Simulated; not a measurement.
Energy landscape near a SrBrF structure

All numbers below come from DFT PBE, scalar-relativistic, plane waves, PAW.

Settings: cutoff 420 eV, Γ-centred mesh 6×6×4 on the computed 6-atom cell, Gaussian smearing of 0.02 eV; no spin polarisation.

Reference cell:

```yaml
crystal:
  lattice:
    - [4.22393, 0.00000, 0.00000]
    - [0.00000, 4.22393, 0.00000]
    - [0.00000, 0.00000, 7.38159]
  atoms:
    - { symbol: Sr, position: [0.00000, 0.50000, 0.81510] }
    - { symbol: Sr, position: [0.50000, 0.00000, 0.18490] }
    - { symbol: Br, position: [0.50000, 0.00000, 0.64895] }
    - { symbol: Br, position: [0.00000, 0.50000, 0.35105] }
    - { symbol: F, position: [0.50000, 0.50000, 0.00000] }
    - { symbol: F, position: [0.00000, 0.00000, 0.00000] }
```

Each variant moves atoms of this cell by the vectors given, if any (Å), and then applies a symmetric strain (tensor components, Cartesian axes). The reference cell isn't relaxed at this level. Energies are per atom at zero smearing, counted from the reference cell. Pressure is positive in compression.

1. strain (xx yy zz yz xz xy, %) -0.38 -0.38 -2.00 0.00 0.00 -2.00; moves: Sr1 (0.000, 0.000, 0.225); Sr2 (0.000, 0.000, -0.041); Br3 (0.000, 0.000, -0.218); Br4 (0.000, 0.000, 0.164); F5 (0.000, 0.000, -0.065); F6 (0.000, 0.000, -0.065)
2. strain (xx yy zz yz xz xy, %) 3.96 8.16 -2.94 -4.80 2.67 -5.37; moves: Sr1 (-0.047, -0.096, 0.316); Sr2 (0.047, 0.096, -0.316); Br3 (-0.072, 0.095, -0.004); Br4 (0.072, -0.095, 0.004); F5 (0.122, -0.212, 0.045); F6 (-0.122, 0.212, -0.045)
3. no strain; moves: Br3 (0.090, 0.000, 0.000)
4. strain (xx yy zz yz xz xy, %) 5.78 5.78 -0.22 0.43 0.43 -0.07; moves: Sr1 (-0.315, 0.086, -0.027); Sr2 (-0.086, 0.315, 0.027); Br3 (0.100, -0.053, 0.000); Br4 (0.053, -0.100, 0.000); F5 (-0.012, 0.012, 0.000); F6 (0.260, -0.260, 0.000)
5. strain (xx yy zz yz xz xy, %) 1.42 1.42 4.42 0.00 0.00 0.00; moves: Sr1 (0.000, 0.000, -0.418); Sr2 (0.000, 0.000, 0.418); Br3 (0.000, 0.000, -0.112); Br4 (0.000, 0.000, 0.112)
6. no strain; moves: Sr1 (-0.037, 0.371, -0.038)
7. strain (xx yy zz yz xz xy, %) -4.68 -3.28 0.52 1.78 0.07 0.79; moves: Sr1 (0.008, 0.014, 0.016); Sr2 (0.018, -0.011, -0.041); Br3 (-0.017, -0.017, 0.009); Br4 (-0.028, 0.000, 0.024); F5 (0.019, -0.001, -0.010); F6 (-0.001, 0.015, 0.001)
8. strain (xx yy zz yz xz xy, %) -1.20 -1.20 1.80 0.00 0.00 0.00; moves: Sr1 (0.000, 0.000, 0.095); Sr2 (0.000, 0.000, -0.095); Br3 (0.000, 0.000, 0.042); Br4 (0.000, 0.000, -0.042)
9. strain (xx yy zz yz xz xy, %) 2.60 2.60 -0.40 0.00 0.00 0.00; moves: Sr1 (0.000, 0.000, -0.040); Sr2 (0.000, 0.000, 0.040); Br3 (0.000, 0.000, 0.033); Br4 (0.000, 0.000, -0.033)
10. strain (xx yy zz yz xz xy, %) -5.59 -2.33 2.04 0.00 0.00 0.00; moves: Sr1 (-0.121, 0.000, -0.052); Sr2 (-0.121, 0.000, 0.052); Br3 (0.035, 0.000, 0.059); Br4 (0.035, 0.000, -0.059); F5 (0.086, 0.000, -0.021); F6 (0.086, 0.000, 0.021)
11. strain (xx yy zz yz xz xy, %) 1.24 1.24 7.24 0.00 0.00 0.00; moves: Sr1 (0.000, 0.000, -0.076); Sr2 (0.000, 0.000, 0.076); Br3 (0.000, 0.000, 0.071); Br4 (0.000, 0.000, -0.071)
12. strain (xx yy zz yz xz xy, %) 1.85 3.71 3.00 -0.68 0.14 0.09; moves: Sr1 (-0.154, 0.104, -0.281); Sr2 (0.077, -0.291, -0.023); Br3 (-0.103, -0.004, 0.141); Br4 (0.079, 0.024, -0.167); F5 (-0.072, 0.115, 0.179); F6 (0.172, 0.052, 0.150)

The reference cell has pressure 1.37 GPa, largest force 0.065 eV/Å and gap 5.18 eV.

```tsv
result	ΔE (meV/atom)	P (GPa)	largest force (eV/Å)	gap on mesh (eV)
A	85.7	4.43	2.04	4.45
B	47.1	2.76	1.69	5.19
C	50.0	6.87	0.64	5.13
D	226.3	-1.94	2.88	4.05
E	29.8	-2.53	0.98	4.83
F	168.3	0.55	2.44	4.32
G	71.5	6.21	1.02	5.05
H	14.3	3.10	0.69	5.15
I	211.3	3.25	2.41	4.09
J	1.7	1.41	0.23	5.15
K	4.6	-1.12	0.37	5.01
L	113.5	-0.51	0.99	4.51
```

Task: Which variant gave which result?

Result: A is 1, B is 6, C is 7, D is 5, E is 11, F is 12, G is 10, H is 8, I is 2, J is 3, K is 9, L is 4.

Cost: 13 timed runs behind this (PBE single point; inputs of 6 atoms) needed 3.5 to 21 s of wall time each (median 12 s), on one thread (processor not recorded). Launch command: `dft run input.yaml --threads 1 --pin off --max-ram 1331MiB --backend cpu --events-out ev --progress --plain --runs-dir out`. The program was a development build.
